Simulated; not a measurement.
# SrCu2Sb2: further runs on the relaxed cell

The task here is to estimate one member of a computed series from the others.

Program: an electronic-structure code. Level of theory: DFT PBE, scalar-relativistic, plane waves, PAW. These are calculated values, not measurements.

## Starting point

It takes space group P4/nmm (No. 129, tetragonal). The conventional cell has a = 4.598 Å, b = 4.598 Å, c = 10.858 Å, α = 90.00°, β = 90.00°, γ = 90.00°. Around Sr (site symmetry 4mm) lie 8 Cu at 3.45 to 3.54 Å and 8 Sb at 3.46 to 3.67 Å. Around Cu (site symmetry 4mm) lie 5 Sb at 2.58 to 2.72 Å. Cu (site symmetry -4m2) is surrounded by 4 Sb at 2.69 Å. Around Sb (site symmetry 4mm) lie 5 Cu at 2.58 to 2.69 Å. Sb (site symmetry -4m2) has 4 Cu at 2.72 Å as nearest neighbours.

As a file:

```xyz
10
Lattice="4.5978 0.0000 0.0000 0.0000 4.5978 0.0000 0.0000 0.0000 10.8581" Properties=species:S:1:pos:R:3 pbc="T T T"
Sr    2.2989    0.0000    2.5704
Sr    0.0000    2.2989    8.2876
Cu    2.2989    0.0000    6.8776
Cu    0.0000    0.0000    0.0000
Cu    0.0000    2.2989    3.9805
Cu    2.2989    2.2989    0.0000
Sb    0.0000    2.2989    1.3989
Sb    2.2989    2.2989    5.4290
Sb    0.0000    0.0000    5.4290
Sb    2.2989    0.0000    9.4591
```

It goes back to an entry of the Materials Project.

It is the result of an earlier relaxation at this level (volume 22.95 Å³/atom; gap on the mesh: none (metal)).

Set-up of the first run:

The input, input.yaml:

```yaml
crystal:
  lattice:
    - [4.597788785, 0.0, 0.0]
    - [0.0, 4.597788785, 0.0]
    - [0.0, 0.0, 10.8580770574]
  atoms:
    - { symbol: Sr, position: [0.5, 0.0, 0.2367313173] }
    - { symbol: Sr, position: [0.0, 0.5, 0.7632686827] }
    - { symbol: Cu, position: [0.5, 0.0, 0.633409579] }
    - { symbol: Cu, position: [0.0, 0.0, 0.0] }
    - { symbol: Cu, position: [0.0, 0.5, 0.366590421] }
    - { symbol: Cu, position: [0.5, 0.5, 0.0] }
    - { symbol: Sb, position: [0.0, 0.5, 0.128838291] }
    - { symbol: Sb, position: [0.5, 0.5, 0.5] }
    - { symbol: Sb, position: [0.0, 0.0, 0.5] }
    - { symbol: Sb, position: [0.5, 0.0, 0.871161709] }
basis:
  ecutwfc: 420
kpoints:
  mp_grid: { grid: [8, 8, 4] }
hamiltonian:
  xc: pbesol
scf:
  occupations: { method: gaussian, width: 0.1 }
output:
  forces: true
  stress: true
  eigenvalues: true
relax:
  adjacent_minimum: "off"
  f_tol: 0.005
  max_steps: 50
  cell: { stress_tol: 0.05 }
```

On the command line:

```bash
$ dft run input.yaml --threads 4 --pin off --max-ram 10240MiB --backend cpu --events-out ev --progress --plain --runs-dir out
```

Among the steps run: Relaxing with PBEsol; The cell under PBE+D3(BJ); Relaxing with LDA; Relaxing with r2SCAN.

One of the session's tables, all rows but one given; the rest of the session is left out.

It belongs to the step «Relaxed cells side by side». 

| functional | a (Å) | b (Å) | c (Å) | volume (Å³/atom) |
| --- | --- | --- | --- | --- |
| PBE | 4.598 | 4.598 | 10.858 | 22.95 |
| PBEsol | ? | ? | ? | ? |
| PBE+D3(BJ) | 4.515 | 4.515 | 10.696 | 21.81 |
| LDA | 4.475 | 4.475 | 10.490 | 21.01 |
| r2SCAN | 4.563 | 4.563 | 10.772 | 22.43 |

Q: Estimate the row for PBEsol from the others.

As computed: a (Å): 4.520; b (Å): 4.520; c (Å): 10.645; volume (Å³/atom): 21.75. In the column «a (Å)» it lies between PBE+D3(BJ) (4.515) and r2SCAN (4.563).

Wall times with 10 atoms in the input, where recorded: PBE cell relaxation, 2.1 min; PBEsol cell relaxation, 2.2 min; PBE+D3(BJ) cell relaxation, 2.5 min; LDA cell relaxation, 2.7 min; r2SCAN cell relaxation, 3.7 min. They ran on 4 threads of Intel Xeon Platinum 8259CL (Skylake/Cascade Lake). Each time covers all that its run computed. The hosts were shared with other jobs. The program was a development build.
